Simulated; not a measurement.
LiPd: stiffness from a series of strains

```yaml
crystal:
  lattice:
    - [2.76700, 0.00000, 0.00000]
    - [-1.38350, 2.39629, 0.00000]
    - [0.00000, 0.00000, 4.14900]
  atoms:
    - { symbol: Li, position: [0.66667, 0.33333, 0.00000] }
    - { symbol: Pd, position: [0.00000, 0.00000, 0.50000] }
```

Atom numbers follow the list: Li1, Pd2.

The cell is COD entry 1540314, as deposited and not checked against the literature; nothing was relaxed.

Spin polarisation is left out, and whether a magnetic state lies lower isn't shown here.

The calculation used an electronic-structure code, DFT, PBEsol, all-electron LAPW, scalar-relativistic.

The runs use a Γ-centred 14×14×8 k mesh, Fermi–Dirac smearing of 0.05 eV, basis error target 0.25 meV/atom, no spin polarisation.

The strain is applied along the Cartesian axes of the cell as listed (the other components stay zero). Fractional coordinates are held (clamped ions).

σ is the change of stress from the unstrained cell, whose pressure is -1.92 GPa (positive in compression); in σ tension is positive, so slopes are stress–strain coefficients at that pressure. In a metal the k mesh adds noise.

Only quantities that a quadratic follows smoothly over the whole series are listed; rougher ones are left out.

```
εxx = εyy  σzz (GPa)  σxx (GPa)
  -0.0200      -1.57      -5.74
   0.0000       0.00       0.00
   0.0100       0.66       2.32
   0.0200       1.29       4.30
```

Problem. Fit the series and read off the stiffness at zero strain.

Solution. Least-squares fits y = p0 + p1 x + p2 x² to the rows give σzz (GPa): p1 = 71.4, p2 = -330; σxx (GPa): p1 = 251, p2 = -1800. So C13 + C23 = 71 GPa and C11 + C12 = 251 GPa, for these axes.

Problem. One run, at εxx = εyy = -0.0100, is withheld. Predict its row.

Solution. The fits give -0.76, -2.69; the run gave -0.72, -2.68.

Run times: 5 timed runs behind this (inputs of 2 atoms) needed 19 to 53 s of wall time each (median 19 s), on one thread of Arm Neoverse V1 or Intel Xeon 6975P-C (Granite Rapids). Launch command: `dft run input.yaml --threads 1 --pin off --max-ram 3072MiB --backend cpu --events-out ev --progress --plain --runs-dir out`. The hosts were shared, so the times are rough. The program was a development build.
